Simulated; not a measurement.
# TiNi (Pm-3m): further runs

The runs below take TiNi through single point, with PBE.

Program: an electronic-structure code. These are calculated values, not measurements. Logs are shortened: lines on timing, memory, paths and dates and some standing lists are left out, and cuts for length are marked.

### 1 The crystal as given

The structure is cubic, space group Pm-3m (No. 221). Conventional cell: a = 2.988 Å, b = 2.988 Å, c = 2.988 Å, α = 90.00°, β = 90.00°, γ = 90.00°. Around Ni (site symmetry m-3m) lie 8 Ti at 2.59 Å. Around Ti (site symmetry m-3m) lie 8 Ni at 2.59 Å.

The cell comes from a database or a generator and needn't be the stable form of this composition.

### 2 Single point, PBE, collinear spin, ferromagnetic start

Input file input.yaml:

```yaml
crystal:
  lattice:
    - [2.98806613, 0.0, 0.0]
    - [0.0, 2.98806613, 0.0]
    - [0.0, 0.0, 2.98806613]
  atoms:
    - { symbol: Ni, position: [0.0, 0.0, 0.0], spin: 1.0 }
    - { symbol: Ti, position: [0.5, 0.5, 0.5], spin: 1.0 }
hamiltonian:
  xc: pbe
  pseudopotentials: { kind: paw }
magnetization:
  spin_polarized: true
kpoints:
  mp_grid: { grid: [9, 9, 9] }
scf:
  occupations: { method: gaussian, width: 0.021 }
output:
  forces: true
  stress: true
  eigenvalues: true
```

Potentials or basis: built-in PAW.

Launch:

```
$ dft run input.yaml --threads 2 --pin off --max-ram 5632MiB --backend cpu --events-out ev --progress --plain --runs-dir out
```

Output:

```text
Warning: RAYON_NUM_THREADS=2 ignored (pool sized by the plan → 2); use --threads N
Engine: dft, x86_64-unknown-linux-gnu
Pseudopotentials: kind: paw
Pseudopotential: Ni, paw, valence charge 18, recommended cutoff 420 eV (normal), Ni.paw
Pseudopotential: Ti, paw, valence charge 12, recommended cutoff 420 eV (normal), Ti.paw
Functional definition: PBE
  parameter kappa = 0.804
  parameter beta = 0.06672455060314922
  exchange = pbe_x(kappa = kappa, mu = beta*pi^2/3)
  correlation = pbe_c(beta = beta)
Crystal: 2 atoms, lattice volume = 26.679 Å³
Basis set: ecut = 420 eV, 485 PW (Γ), exchange–correlation on 40×40×40 points (8 copies of the dense FFT grid, shifted against one another)
Bands: 20, of which v1, the nominal top of the filled ones, is band 15 counted from 1 (14 counted from 0)
Symmetry: 48 space group operations
Space group: Pm-3m (ITA 221), of the structure as read, at distance tolerance 3.0e-5 Å
Magnetic group: BNS 221.92 (UNI 1594), of the structure as read, at distance tolerance 3.0e-5 Å
k-points: 35 of 729
Non-local potential: Ni, projectors of the file, l = 0: 3, l = 1: 2, l = 2: 3, l = 3: 1
Non-local potential: Ti, projectors of the file, l = 0: 3, l = 1: 2, l = 2: 3, l = 3: 1
PAW form: soft (Blöchl's): semilocal exchange-correlation on the pseudo side does not see the compensation charge
PAW one-centre angular grid: Ni, 590 points (default); XC on 64 Gauss nodes
PAW one-centre angular grid: Ti, 590 points (default); XC on 64 Gauss nodes
Initial density: superposition of atomic densities (chi_scale 0.1, normalization cell)
Starting moments: Σ|m| = 2 μB on 2 of 2 sites
Initial wavefunctions: pseudopotential atomic-orbital guess
Functional: x = pbe(κ = 0.804, μ = 0.2195149727645171), c = pbe(β = 0.06672455060314922)
SCF iter   1: F=—  HF=-8339.895471 eV  |F-HF|=—  |Δ(HF+E_count)|=         —  Δρ=1.01e-1 (↑1.01e-1 ↓4.90e-2)  dr2=1.39e0  dr2_m=1.23e0  M=0.480 μB ∫|m|=0.485 μB  β_m=0.30  ethr=3.10e-3  ⟨swp⟩=3.5  Hψ=5254  notcnv=0
Mixer restart at iter 1: flushing history
preconditioner: auto → none  [insulator: Δε(μ)=0.067 eV  Ē_g=5.188 eV  σ=0.021 eV  W_gap=0.66  n_scr=6 (ndim 8)  ℏωp=26.9 eV  f_vac=0.000  D(μ)=2.15/eV (n_scr^D=26)  ε∞_Penn≈27.9]
SCF iter   2: F=—  HF=-8339.281830 eV  |F-HF|=—  |Δ(HF+E_count)|=   6.14e-1  Δρ=6.14e-2 (↑4.75e-2 ↓6.14e-2)  dr2=3.22e-1  dr2_m=6.68e-1  M=0.496 μB ∫|m|=0.499 μB  β_m=0.46  ethr=3.10e-3  ⟨swp⟩=3.1  Hψ=3015  notcnv=0  defer=41
SCF iter   3: F=—  HF=-8340.083739 eV  |F-HF|=—  |Δ(HF+E_count)|=   8.02e-1  Δρ=5.78e-2 (↑5.78e-2 ↓2.38e-2)  dr2=9.19e-1  dr2_m=1.92e-1  M=0.414 μB ∫|m|=0.418 μB  β_m=0.42  ethr=1.07e-3  ⟨swp⟩=3.4  Hψ=3045  notcnv=0  defer=41
SCF iter   4: F=—  HF=-8339.940739 eV  |F-HF|=—  |Δ(HF+E_count)|=   1.43e-1  Δρ=3.55e-2 (↑1.02e-2 ↓3.55e-2)  dr2=3.13e-1  dr2_m=7.24e-2  M=0.416 μB ∫|m|=0.417 μB  β_m=0.42  ethr=1.07e-3  ⟨swp⟩=2.7  Hψ=2908  notcnv=0  defer=43
SCF iter   5: F=—  HF=-8340.070391 eV  |F-HF|=—  |Δ(HF+E_count)|=   1.30e-1  Δρ=1.65e-2 (↑3.73e-3 ↓1.65e-2)  dr2=7.04e-2  dr2_m=1.38e-2  M=0.360 μB ∫|m|=0.360 μB  β_m=0.69  ethr=1.04e-3  ⟨swp⟩=2.1  Hψ=2200  notcnv=0  defer=43
SCF iter   6: F=—  HF=-8340.090023 eV  |F-HF|=—  |Δ(HF+E_count)|=   1.96e-2  Δρ=1.67e-3 (↑9.45e-4 ↓1.67e-3)  dr2=2.16e-4  dr2_m=3.65e-4  M=0.349 μB ∫|m|=0.349 μB  β_m=0.73  ethr=2.35e-4  ⟨swp⟩=2.1  Hψ=2275  notcnv=0  defer=44
SCF iter   7: F=—  HF=-8340.090074 eV  |F-HF|=—  |Δ(HF+E_count)|=   5.10e-5  Δρ=6.71e-4 (↑2.26e-4 ↓6.71e-4)  dr2=1.53e-4  dr2_m=1.87e-5  M=0.352 μB ∫|m|=0.352 μB  β_m=0.87  ethr=7.21e-7  ⟨swp⟩=2.1  Hψ=2486  notcnv=0  defer=44
SCF iter   8: F=—  HF=-8340.090098 eV  |F-HF|=—  |Δ(HF+E_count)|=   2.34e-5  Δρ=1.77e-4 (↑6.56e-5 ↓1.77e-4)  dr2=6.93e-6  dr2_m=2.39e-6  M=0.352 μB ∫|m|=0.352 μB  β_m=0.82  ethr=5.08e-7  ⟨swp⟩=2.0  Hψ=1752  notcnv=0  defer=44
SCF iter   9: F=—  HF=-8340.090103 eV  |F-HF|=—  |Δ(HF+E_count)|=   5.40e-6  Δρ=3.34e-5 (↑3.34e-5 ↓3.07e-5)  dr2=2.28e-7  dr2_m=1.80e-7  M=0.352 μB ∫|m|=0.352 μB  β_m=0.91  ethr=2.31e-8  ⟨swp⟩=2.0  Hψ=1899  notcnv=0  defer=44
SCF iter  10: F=—  HF=-8340.090103 eV  |F-HF|=—  |Δ(HF+E_count)|=   6.04e-8  Δρ=9.71e-6 (↑9.71e-6 ↓8.59e-6)  dr2=3.07e-8  dr2_m=1.00e-8  M=0.352 μB ∫|m|=0.352 μB  β_m=0.88  ethr=7.58e-10  ⟨swp⟩=2.2  Hψ=1910  notcnv=0  defer=44
SCF iter  11: F=—  HF=-8340.090103 eV  |F-HF|=—  |Δ(HF+E_count)|=   6.85e-9  Δρ=2.45e-6 (↑2.13e-6 ↓2.45e-6)  dr2=3.04e-9  dr2_m=3.25e-10  M=0.352 μB ∫|m|=0.352 μB  β_m=0.94  ethr=1.02e-10  ⟨swp⟩=2.2  Hψ=1945  notcnv=0  defer=44
SCF iter  12: F=-8340.090103 eV  HF=-8340.090103 eV  |F-HF|=1.38e-10  |Δ(HF+E_count)|=  3.31e-10  Δρ=5.30e-7 (↑3.87e-7 ↓5.30e-7)  dr2=1.59e-10  dr2_m=3.63e-12  M=0.352 μB ∫|m|=0.352 μB  ethr=1.01e-11  ⟨swp⟩=4.8  Hψ=4474  notcnv=0
SCF 1 converged in 12 iterations: F = -8340.090103 eV  dr2 = 1.59e-10
SCF converged after 12 iterations
Magnetization: 0.3519 μB (15.1760 up, 14.8240 down)
Absolute magnetization: 0.3519 μB (∫|ρ↑−ρ↓|, with the PAW one-centre terms)
Spin contamination: 0.0003 ħ² per cell (⟨S²⟩ above its minimum at these occupations)
Per-site moments (μB) at R_I (Å): [(0.14804675943593001, 1.0674432354167402), (0.14306618519384146, 1.0674432354167402)]
Free energy (F): -8340.090103 eV
Harris-Foulkes:  -8340.090103 eV  (|F-HF|=1.38e-10)
Internal energy: -8340.089887 eV  (E = F + TS)
E sigma→0 (E₀):  -8340.089995 eV
Entropy (-TS):   -0.000216 eV (-0.108 meV/atom)
Fermi energy:    16.504630 eV
--- Per-component energies (eV) ---
  E_band       = -446.020886
  E_kinetic    = 556.583381
  E_local      = -4571.011403  (includes V_loc(G=0)·N_el)
  E_nonlocal   = 640.755200
  E_hartree    = 1927.257499
  E_xc         = -183.470188
  E_vxc        = -232.894908  (∫ρ·V_xc dr)
  E_paw        = -2675.956119  (= ΣΔE_a)
  E_vpaw       = -693.969788  (= ΣTr[D̂ρ^β])
  E_aug_tail   = 0.000623  (compensation charges beyond the density's cutoff)
  E_ewald      = -4034.248881
  E_smearing   = -0.000216  (= −TS)
  E_closure    = -0.000000  (closes the sum)
  Σ components = -8340.090103   (vs F -8340.090103, Δ=0.00e0)
--- Forces (eV/Å), atoms counted from 1 ---
  atom   1  Ni    -0.00000000    -0.00000000    -0.00000000
  atom   2  Ti     0.00000000     0.00000000     0.00000000
  max |Σ_I F_I| component: 4.01e-30 eV/Å
--- Stress (GPa, compression-positive) ---
        3.850935      -0.000000       0.000000
        0.000000       3.850935       0.000000
        0.000000       0.000000       3.850935
  P = ⅓ Tr σ = 3.8509 GPa (38.509 kbar)
--- Band table (eV; the first three rows and the last of 70) ---
  k-point 0 ↑: bands = ["-87.1364", "-47.5196", "-47.5196", "-47.5196", "-40.6985", "-16.8099", "-16.8099", "-16.8099", "8.5903", "12.4983", "12.4983", "14.4548", "14.4548", "14.4548", "16.8613", "16.8613", "19.0356", "19.0356", "19.0356", "25.1111"]
  k-point 1 ↑: bands = ["-87.1363", "-47.5214", "-47.5195", "-47.5195", "-40.6946", "-16.8455", "-16.8072", "-16.8072", "8.8317", "12.5951", "12.5957", "14.4385", "14.4385", "14.4884", "16.7609", "16.8979", "18.7265", "18.7265", "18.9955", "24.0119"]
  k-point 2 ↑: bands = ["-87.1360", "-47.5260", "-47.5191", "-47.5191", "-40.6847", "-16.9349", "-16.8006", "-16.8006", "9.5255", "12.8241", "12.8672", "14.4012", "14.4012", "14.5763", "16.4777", "16.9038", "18.0747", "18.0747", "18.8910", "22.0907"]
  k-point 34 ↓: bands = ["-86.9732", "-47.3740", "-47.3739", "-47.3739", "-40.4701", "-16.8847", "-16.8843", "-16.8843", "13.6040", "13.7006", "13.7006", "14.2997", "14.3454", "14.3454", "15.4874", "15.4874", "19.5471", "19.5471", "22.8476", "23.3458"]
```

Run time: 2.9 s. Hardware: 2 threads of Intel Xeon Platinum 8259CL at 2.50GHz (Skylake/Cascade Lake), shared host; peak memory 0.4 GiB.

Results:

* Free energy: -8340.0901 eV
* Pressure: 3.9 GPa
* Band gap on the k mesh: none (metal or under the smearing width)
* Net moment: 0.35 μB per cell
* Absolute moment: 0.35 μB per cell
* Site moments: Ni +0.15; Ti +0.14 μB

Levels at points of the mesh, in eV from the Fermi level:
Spin up:
| k point | band 13 | band 14 | band 15 | band 16 | band 17 | band 18 |
| --- | --- | --- | --- | --- | --- | --- |
| (0.00, 0.00, 0.00) | -2.05 | -2.05 | 0.36 | 0.36 | 2.53 | 2.53 |
Spin down:
```csv
k point,band 11,band 12,band 13,band 14,band 15,band 16,band 17,band 18
"(0.00, 0.00, 0.00)",-3.84,-1.96,-1.96,-1.96,0.54,0.54,2.67,2.67
```

### 3 Single point, PBE, collinear spin, ferromagnetic start

Edit input.yaml of step 2 so:

```diff
@@ -16,3 +16,3 @@
 scf:
-  occupations: { method: gaussian, width: 0.021 }
+  occupations: { method: gaussian, width: 0.022 }
 output:
```

Potentials or basis: built-in PAW.

Launch:

```
$ dft run input.yaml --threads 2 --pin off --max-ram 5632MiB --backend cpu --events-out ev --progress --plain --runs-dir out
```

Output:

```text
Warning: RAYON_NUM_THREADS=2 ignored (pool sized by the plan → 2); use --threads N
[... 9 set-up lines as earlier in the session ...]
Crystal: 2 atoms, lattice volume = 26.679 Å³
Basis set: ecut = 420 eV, 485 PW (Γ), exchange–correlation on 40×40×40 points (8 copies of the dense FFT grid, shifted against one another)
Bands: 20, of which v1, the nominal top of the filled ones, is band 15 counted from 1 (14 counted from 0)
[... 2 set-up lines as earlier in the session ...]
Magnetic group: BNS 221.92 (UNI 1594), of the structure as read, at distance tolerance 3.0e-5 Å
k-points: 35 of 729
[... 6 set-up lines as earlier in the session ...]
Starting moments: Σ|m| = 2 μB on 2 of 2 sites
[... 2 set-up lines as earlier in the session ...]
SCF iter   1: F=—  HF=-8339.895507 eV  |F-HF|=—  |Δ(HF+E_count)|=         —  Δρ=1.01e-1 (↑1.01e-1 ↓4.90e-2)  dr2=1.39e0  dr2_m=1.23e0  M=0.480 μB ∫|m|=0.485 μB  β_m=0.30  ethr=3.10e-3  ⟨swp⟩=3.5  Hψ=5254  notcnv=0
Mixer restart at iter 1: flushing history
preconditioner: auto → none  [insulator: Δε(μ)=0.067 eV  Ē_g=5.188 eV  σ=0.022 eV  W_gap=0.66  n_scr=6 (ndim 8)  ℏωp=26.9 eV  f_vac=0.000  D(μ)=2.07/eV (n_scr^D=26)  ε∞_Penn≈27.9]
SCF iter   2: F=—  HF=-8339.281812 eV  |F-HF|=—  |Δ(HF+E_count)|=   6.14e-1  Δρ=6.14e-2 (↑4.75e-2 ↓6.14e-2)  dr2=3.22e-1  dr2_m=6.68e-1  M=0.496 μB ∫|m|=0.498 μB  β_m=0.46  ethr=3.10e-3  ⟨swp⟩=3.1  Hψ=3015  notcnv=0  defer=41
SCF iter   3: F=—  HF=-8340.084014 eV  |F-HF|=—  |Δ(HF+E_count)|=   8.02e-1  Δρ=5.79e-2 (↑5.79e-2 ↓2.38e-2)  dr2=9.20e-1  dr2_m=1.92e-1  M=0.414 μB ∫|m|=0.418 μB  β_m=0.42  ethr=1.07e-3  ⟨swp⟩=3.4  Hψ=3045  notcnv=0  defer=41
SCF iter   4: F=—  HF=-8339.940834 eV  |F-HF|=—  |Δ(HF+E_count)|=   1.43e-1  Δρ=3.56e-2 (↑1.02e-2 ↓3.56e-2)  dr2=3.13e-1  dr2_m=7.28e-2  M=0.415 μB ∫|m|=0.416 μB  β_m=0.42  ethr=1.07e-3  ⟨swp⟩=2.7  Hψ=2908  notcnv=0  defer=43
SCF iter   5: F=—  HF=-8340.070530 eV  |F-HF|=—  |Δ(HF+E_count)|=   1.30e-1  Δρ=1.64e-2 (↑3.74e-3 ↓1.64e-2)  dr2=7.04e-2  dr2_m=1.35e-2  M=0.361 μB ∫|m|=0.361 μB  β_m=0.68  ethr=1.04e-3  ⟨swp⟩=2.1  Hψ=2199  notcnv=0  defer=43
[... 7 lines left out ...]
SCF 1 converged in 12 iterations: F = -8340.090114 eV  dr2 = 6.94e-11
SCF converged after 12 iterations
Magnetization: 0.3516 μB (15.1758 up, 14.8242 down)
Absolute magnetization: 0.3516 μB (∫|ρ↑−ρ↓|, with the PAW one-centre terms)
Spin contamination: 0.0003 ħ² per cell (⟨S²⟩ above its minimum at these occupations)
Per-site moments (μB) at R_I (Å): [(0.14787168253771235, 1.0674432354167402), (0.142938696756694, 1.0674432354167402)]
Free energy (F): -8340.090114 eV
Harris-Foulkes:  -8340.090114 eV  (|F-HF|=5.64e-11)
Internal energy: -8340.089864 eV  (E = F + TS)
E sigma→0 (E₀):  -8340.089989 eV
Entropy (-TS):   -0.000250 eV (-0.125 meV/atom)
Fermi energy:    16.505530 eV
--- Per-component energies (eV) ---
  E_band       = -446.020873
  E_kinetic    = 556.583405
  E_local      = -4571.011754  (includes V_loc(G=0)·N_el)
  E_nonlocal   = 640.755261
  E_hartree    = 1927.257789
  E_xc         = -183.470183
  E_vxc        = -232.894902  (∫ρ·V_xc dr)
  E_paw        = -2675.956125  (= ΣΔE_a)
  E_vpaw       = -693.969785  (= ΣTr[D̂ρ^β])
  E_aug_tail   = 0.000623  (compensation charges beyond the density's cutoff)
  E_ewald      = -4034.248881
  E_smearing   = -0.000250  (= −TS)
  E_closure    = -0.000000  (closes the sum)
  Σ components = -8340.090114   (vs F -8340.090114, Δ=0.00e0)
--- Forces (eV/Å), atoms counted from 1 ---
  atom   1  Ni    -0.00000000    -0.00000000    -0.00000000
  atom   2  Ti     0.00000000     0.00000000    -0.00000000
  max |Σ_I F_I| component: 3.18e-29 eV/Å
--- Stress (GPa, compression-positive) ---
        3.850984       0.000000       0.000000
        0.000000       3.850984       0.000000
        0.000000       0.000000       3.850984
  P = ⅓ Tr σ = 3.8510 GPa (38.510 kbar)
--- Band table (eV; the first three rows and the last of 70) ---
  k-point 0 ↑: bands = ["-87.1363", "-47.5195", "-47.5195", "-47.5195", "-40.6985", "-16.8098", "-16.8098", "-16.8098", "8.5904", "12.4984", "12.4984", "14.4549", "14.4549", "14.4549", "16.8614", "16.8614", "19.0356", "19.0356", "19.0356", "25.1112"]
  k-point 1 ↑: bands = ["-87.1362", "-47.5213", "-47.5194", "-47.5194", "-40.6946", "-16.8454", "-16.8072", "-16.8072", "8.8317", "12.5952", "12.5958", "14.4385", "14.4385", "14.4885", "16.7610", "16.8980", "18.7265", "18.7265", "18.9955", "24.0120"]
  k-point 2 ↑: bands = ["-87.1360", "-47.5259", "-47.5190", "-47.5190", "-40.6846", "-16.9349", "-16.8005", "-16.8005", "9.5255", "12.8242", "12.8673", "14.4012", "14.4012", "14.5763", "16.4778", "16.9039", "18.0748", "18.0748", "18.8911", "22.0907"]
  k-point 34 ↓: bands = ["-86.9733", "-47.3741", "-47.3740", "-47.3740", "-40.4702", "-16.8847", "-16.8844", "-16.8844", "13.6039", "13.7005", "13.7005", "14.2997", "14.3453", "14.3453", "15.4873", "15.4873", "19.5470", "19.5470", "22.8475", "23.3457"]
```

It took 3.4 s on 2 threads of Intel Xeon Platinum 8259CL at 2.50GHz (Skylake/Cascade Lake), shared host; peak memory 0.39 GiB.

Results:

| Item | Value |
| --- | --- |
| Free energy | -8340.0901 eV |
| Pressure | 3.9 GPa |
| Band gap on the k mesh | none (metal or under the smearing width) |
| Net moment | 0.35 μB per cell |
| Absolute moment | 0.35 μB per cell |
| Site moments | Ni +0.15; Ti +0.14 μB |

(Continued in part 2 of 2.)
